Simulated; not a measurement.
TiPd: elastic constants from stress and strain

```yaml
crystal:
  lattice:
    - [3.17580, 0.00000, 0.00000]
    - [0.00000, 3.17580, 0.00000]
    - [0.00000, 0.00000, 3.17580]
  atoms:
    - { symbol: Ti, position: [0.50000, 0.50000, 0.50000] }
    - { symbol: Pd, position: [0.00000, 0.00000, 0.00000] }
```

Atoms are numbered in the order listed.

The conventional cell has a = 3.176 Å, b = 3.176 Å, c = 3.176 Å, α = 90.00°, β = 90.00°, γ = 90.00°. Around Ti (atom 1) lie 8 Pd at 2.75 Å. Pd (atom 2) is surrounded by 8 Ti at 2.75 Å.

Structure from Materials Project entry mp-11546 (possibly hypothetical), not relaxed further.

Spin polarisation is left out, and whether a magnetic state lies lower isn't shown here.

Theory: DFT, LDA, all-electron LAPW, scalar-relativistic.

Sampling and basis: a Γ-centred 13×13×13 k mesh, Fermi–Dirac smearing of 0.05 eV, basis error target 0.5 meV/atom, no spin polarisation.

The unstrained cell is at -11.04 GPa. Large strains and very small stresses are left out. Each strain is applied once, with fractional coordinates held (clamped ions), and σ below is the change of stress, positive in tension. One finite strain gives stress–strain coefficients at this pressure with an error of the order of the strain times third-order constants, a few per cent for each per cent of strain. In a metal the k mesh adds noise of tens of per cent to soft shears.

Question: With z strained by +1 % at fixed volume, the run gives σzz − σxx = -0.24 GPa and εzz − εxx = 0.0150. Which stiffness follows?

Answer: C11 − C12 = (σzz − σxx)/(εzz − εxx) = -16 GPa. It is negative: the cell is unstable to this strain.

Of two timed runs behind this (inputs of 2 atoms), the shorter took 30 s of wall time and the longer 37 s, on one thread of Arm Neoverse V1 (where recorded). Launch command of the longer: `dft run input.yaml --threads 1 --pin off --max-ram 2048MiB --backend cpu --events-out ev --progress --plain --runs-dir out`. Some hosts were shared with other jobs. The program was a development build.
